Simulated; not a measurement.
**TiGeSb (P4/nmm): electronic heat capacity and spin susceptibility from the density of states**

Computed with an electronic-structure code, DFT PBEsol, scalar-relativistic, plane waves, PAW.

Settings: cutoff 420 eV, Γ-centred mesh 10×10×6 on the computed 6-atom cell, Gaussian smearing of 0.10 eV; no spin polarisation.

Relaxed cell: P4/nmm, a = 3.674 Å, b = 3.674 Å, c = 8.146 Å, α = 90.00°, β = 90.00°, γ = 90.00°, 6 atoms in the primitive cell.

The density of states at the Fermi level is 2.525 states/eV in the cell of 6 atoms (2 formula units; both spins, tetrahedra on a 15×15×9 mesh). Averaged over bins of 0.1 eV the density runs from 2.3 to 3.2 states/eV within 0.2 eV of the Fermi level, so the figure hangs on the exact place of that level.

Q: What Sommerfeld coefficient and Pauli susceptibility does this give?

A: Per formula unit N(E_F) = 1.262 states/eV. γ = (π²/3) k_B² N(E_F) N_A = 2.357 mJ/(mol K²) per state/eV, so γ = 3.0 mJ/(mol K²), a mole of formula units. χ_P = μ_B² N(E_F) N_A = 3.23×10⁻⁵ emu/mol per state/eV gives 4.1×10⁻⁵ emu/mol. This is the bare band result: a measured γ of the same phase is as a rule larger by a factor 1 + λ from phonons and spin fluctuations, the spin part of χ is larger by the Stoner factor, and a measured χ also holds orbital and core terms. N(E_F) at one energy is sensitive to the mesh where the density of states has sharp peaks.

Spin-orbit coupling is left out, which matters for the bands of heavy elements.

Cost: 1 run of about 2.3 core-minutes, on Arm Neoverse V2 (shared hosts).